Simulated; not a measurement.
## One structure, 3 elements: ZnO, CdO, HgO

Plane-wave DFT with scalar-relativistic PAW potentials, cutoff 420 eV, Γ-centred meshes chosen by cell and gap, Gaussian smearing with energies taken to zero width. Every cell was relaxed (cell and atoms) in a run of its own, within the symmetry of its start. Functional: PBE.

All members share space group Fm-3m and the same sites; only the element on one set of sites changes (Zn, Cd, Hg). Members needn't be the stable form of their composition. Energies over the elements, where given, are against the elements' standard states in the same functional (H₂, N₂, O₂ and halogens uncorrected, Hg as a solid). The first member:

Space group Fm-3m (No. 225). a = 4.329 Å, b = 4.329 Å, c = 4.329 Å, α = 90.00°, β = 90.00°, γ = 90.00°
| atom | site | symmetry | x | y | z |
| --- | --- | --- | --- | --- | --- |
| Zn | 4a | m-3m | 0.0000 | 0.0000 | 0.0000 |
| O | 4b | m-3m | 0.5000 | 0.0000 | 0.0000 |

**Question.** How do size, gap and binding change down the group?

**Answer.**
| compound | V (Å³/atom) | a (Å) | gap on mesh (eV) | energy over elements (eV/atom) |
| --- | --- | --- | --- | --- |
| ZnO | 10.14 | 4.329 | 0.75 | -1.271 |
| CdO | 13.55 | 4.768 | 0.00 | -1.010 |
| HgO | 14.90 | 4.922 | 0.00 | -0.125 |

Over the series the volume grows at each step down the group; a gap opens only for Zn (gaps under about 0.1 eV aren't resolved; a zero can be real, or an error of the semilocal functional, which closes small gaps); binding against the elements weakens.

Spin-orbit coupling is left out, which matters for the bands of heavy elements.

Run times: 7 timed runs behind this took 5.4 to 39 s of wall time each (median 12 s), on one thread of various Arm Neoverse and Intel Xeon processors (where recorded). Some hosts were shared with other jobs. The program was a development build.
